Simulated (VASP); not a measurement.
Runs of VASP 6.6.1 on Ag2Pd3. The cell holds a slab with vacuum, 5 atoms: a = 2.814 Å, b = 2.814 Å, c = 24.358 Å, α = 90.00°, β = 90.00°, γ = 120.00°. 

```csv
task,level,spin,cell,k mesh,smearing,atoms held fixed (from 0),gap on the mesh (eV),largest force (eV/Å),work function (eV)
single point,optPBE-vdW,"collinear, antiferromagnetic start, SOC","the (0 0 1) slab of AgPd, cut from the database cell, not relaxed",8 × 8 × 1,tetrahedron,-,-,0.09,5.48
relaxation of the atoms,RPBE,off,"atoms relaxed from: the (0 0 1) slab of AgPd, cut from the database cell, not relaxed",11 × 11 × 1,gaussian 0.05 eV,"[0, 3]",none,-,-
single point,PBE,off,"the (0 0 1) slab of AgPd, cut from the database cell, not relaxed",11 × 11 × 1,fermi-dirac 0.05 eV,-,none,(a),5.37
relaxation of the atoms,PBE+D3(BJ),off,"atoms relaxed from: the (0 0 1) slab of AgPd, cut from the database cell, not relaxed",11 × 11 × 1,gaussian 0.05 eV,"[0, 3]",none,-,-
work function,PBE,off,"the (0 0 1) slab of AgPd, cut from the database cell, not relaxed",11 × 11 × 1,gaussian 0.05 eV,-,none,0.10,(b)
```

Alike in all rows: potentials or basis VASP PAW PBE potentials, release 64 (Pd, Ag); cutoff (eV) 520.

Task: Estimate the missing entries.

Result: (a) 0.11; (b) 5.39.

Caveats: the PAW data sets were made with another functional, which shifts forces and pressure a little (some runs).

A k mesh can miss the band edges, and rows without SOC leave out spin-orbit coupling on Ag, Pd.

A gap of «none» marks a metal or a gap under the smearing width.

Time and hardware: 5 timed runs behind this took 1.8 to 45 min of wall time each (median 8.3 min), on one MPI rank of AMD EPYC 9R45 (Zen 5). For example: PBE single point, 1.8 min; PBE+D3(BJ) relaxation, 8.3 min; RPBE relaxation, 15 min; optPBE-vdW single point with spin-orbit coupling, 45 min. Launch command of the longest: `mpirun -np 1 vasp_ncl > vasp.out`. This isn't a like-for-like benchmark. The hosts were shared, so the times are rough.
